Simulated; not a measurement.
Computed with an electronic-structure code, DFT r2SCAN, scalar-relativistic, plane waves, PAW. Settings: cutoff 500 eV, Γ-centred meshes no coarser than 0.19 Å⁻¹ for metals and 0.3 Å⁻¹ for insulators (2π included), Gaussian smearing.

All energies are static (0 K, no zero-point motion). Only the structures computed here compete, so a lower one can exist. For metals, differences of a few meV/atom aren't resolved. No run is spin-polarised.

16 distinct structures were compared, and only named types are asked about.

Problem. Which is lower for Ba, the hcp or the beta-tin structure, and by how much?

Solution. The hcp structure, by 97 meV/atom. It takes 66.2 Å³/atom against 59.9.

Problem. Which is lower for Ba, the omega or the simple hexagonal structure, and by how much?

Solution. The omega structure, by 83 meV/atom. It takes 66.4 Å³/atom against 61.9.

Problem. Which is lower for Ba, the omega or the fcc structure, and by how much?

Solution. The fcc structure, by 24 meV/atom. It takes 67.0 Å³/atom against 66.4.

Time and hardware: 29 of the runs behind this (r2SCAN cell relaxation) took 6.8 s to 5 min of wall time each (median 59 s), on 1 to 4 threads of Intel Xeon 6975P-C (Granite Rapids), where recorded. Some hosts were shared, so the times are rough. The program was a development build.
